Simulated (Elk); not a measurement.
Where the states of HoAg lie

```cif
data_structure
_symmetry_space_group_name_H-M 'Pm-3m'
_symmetry_Int_Tables_number 221
_cell_length_a 3.5920
_cell_length_b 3.5920
_cell_length_c 3.5920
_cell_angle_alpha 90.000
_cell_angle_beta 90.000
_cell_angle_gamma 90.000
_cell_volume 46.35
loop_
_atom_site_label
_atom_site_type_symbol
_atom_site_symmetry_multiplicity
_atom_site_Wyckoff_symbol
_atom_site_fract_x
_atom_site_fract_y
_atom_site_fract_z
_atom_site_occupancy
Ho1 Ho 1 b 0.50000 0.50000 0.50000 1
Ag1 Ag 1 a 0.00000 0.00000 0.00000 1
```

The runs use the primitive cell with vectors (3.592, 0.000, 0.000), (0.000, 3.592, 0.000), (0.000, 0.000, 3.592) Å, to which the k mesh refers.

The geometry is COD entry 1509378, unchecked; take it as a test cell.

Where the f shell is localised, expect the real compound to differ from this run without U.

Runs of this kind can end on a higher state of the open shell or of the magnetic order, so this needn't be the ground state of the method.

No spin–orbit coupling, which matters for the heavy atoms here.

Level of theory: DFT, PBE, all-electron APW+lo, Dirac cores, scalar-relativistic bands in Elk 11.2.3 with local patches.

The runs use a Γ-centred 8×8×8 k mesh, Fermi–Dirac smearing of 0.0272 eV, R·Kmax = 8 on the mean sphere radius, lmax = 10, spin-polarised from start moments Ho1 up, ending with a cell moment of 3.62 μB; no run of a second program bears this one out, and levels, gaps and moments can depend on Elk's basis and start.

States per eV and cell, averaged over 0.6 eV, from -6.7 to 5.9 eV, with energies (bin centres) from the Fermi level; empty bins are left out. The partial columns, the largest 3 alone, are parts inside the muffin-tin spheres by angular momentum, or the part between the spheres (interstitial), summed over atoms of an element and both spins.

```json
{"E (eV)": "-6.5", "spin-up": "0.01", "spin-down": "0.00", "Ho f": "0.00", "Ag d": "0.00", "interstitial": "0.01"}
{"E (eV)": "-5.9", "spin-up": "0.11", "spin-down": "0.06", "Ho f": "0.00", "Ag d": "0.04", "interstitial": "0.07"}
{"E (eV)": "-5.3", "spin-up": "3.37", "spin-down": "2.99", "Ho f": "0.03", "Ag d": "5.10", "interstitial": "0.85"}
{"E (eV)": "-4.8", "spin-up": "4.87", "spin-down": "5.19", "Ho f": "0.05", "Ag d": "8.85", "interstitial": "0.85"}
{"E (eV)": "-4.2", "spin-up": "0.71", "spin-down": "0.77", "Ho f": "0.01", "Ag d": "1.14", "interstitial": "0.20"}
{"E (eV)": "-3.6", "spin-up": "0.33", "spin-down": "0.23", "Ho f": "0.06", "Ag d": "0.09", "interstitial": "0.21"}
{"E (eV)": "-3.0", "spin-up": "3.75", "spin-down": "0.31", "Ho f": "3.39", "Ag d": "0.10", "interstitial": "0.30"}
{"E (eV)": "-2.4", "spin-up": "3.52", "spin-down": "0.49", "Ho f": "2.99", "Ag d": "0.15", "interstitial": "0.41"}
{"E (eV)": "-1.9", "spin-up": "5.79", "spin-down": "0.36", "Ho f": "5.43", "Ag d": "0.10", "interstitial": "0.30"}
{"E (eV)": "-1.3", "spin-up": "0.27", "spin-down": "0.22", "Ho f": "0.13", "Ag d": "0.03", "interstitial": "0.17"}
{"E (eV)": "-0.7", "spin-up": "0.53", "spin-down": "2.00", "Ho f": "1.57", "Ag d": "0.06", "interstitial": "0.46"}
{"E (eV)": "-0.1", "spin-up": "0.75", "spin-down": "5.63", "Ho f": "4.84", "Ag d": "0.11", "interstitial": "0.73"}
{"E (eV)": "0.5", "spin-up": "0.53", "spin-down": "1.43", "Ho f": "0.92", "Ag d": "0.08", "interstitial": "0.47"}
{"E (eV)": "1.0", "spin-up": "1.16", "spin-down": "4.74", "Ho f": "4.06", "Ag d": "0.13", "interstitial": "0.78"}
{"E (eV)": "1.6", "spin-up": "0.40", "spin-down": "1.50", "Ho f": "0.47", "Ag d": "0.08", "interstitial": "0.57"}
{"E (eV)": "2.2", "spin-up": "0.92", "spin-down": "0.41", "Ho f": "0.03", "Ag d": "0.06", "interstitial": "0.48"}
{"E (eV)": "2.8", "spin-up": "0.82", "spin-down": "0.92", "Ho f": "0.04", "Ag d": "0.07", "interstitial": "0.59"}
{"E (eV)": "3.3", "spin-up": "0.86", "spin-down": "0.90", "Ho f": "0.04", "Ag d": "0.08", "interstitial": "0.57"}
{"E (eV)": "3.9", "spin-up": "0.66", "spin-down": "0.73", "Ho f": "0.03", "Ag d": "0.08", "interstitial": "0.43"}
{"E (eV)": "4.5", "spin-up": "1.19", "spin-down": "0.74", "Ho f": "0.03", "Ag d": "0.14", "interstitial": "0.54"}
{"E (eV)": "5.1", "spin-up": "0.51", "spin-down": "1.07", "Ho f": "0.02", "Ag d": "0.11", "interstitial": "0.41"}
{"E (eV)": "5.7", "spin-up": "0.18", "spin-down": "0.42", "Ho f": "0.01", "Ag d": "0.03", "interstitial": "0.15"}
```

(1) Which of the resolved shells contributes most within 0.3 eV of the Fermi level?

(2) Where is the centre of the filled Ho f states between -15 eV and the top of the filled states?

## Answers

(1) Ho f, with 72 % of all states there; Ho d follows with 6 %.

(2) -1.76 eV from the Fermi level.

Cost: the Elk run behind this (2 atoms in its input) took 7.5 min of wall time on one thread of Intel Xeon Platinum 8259CL (Skylake/Cascade Lake). The command was `OMP_NUM_THREADS=1 elk`. The host was shared, so the time is rough.
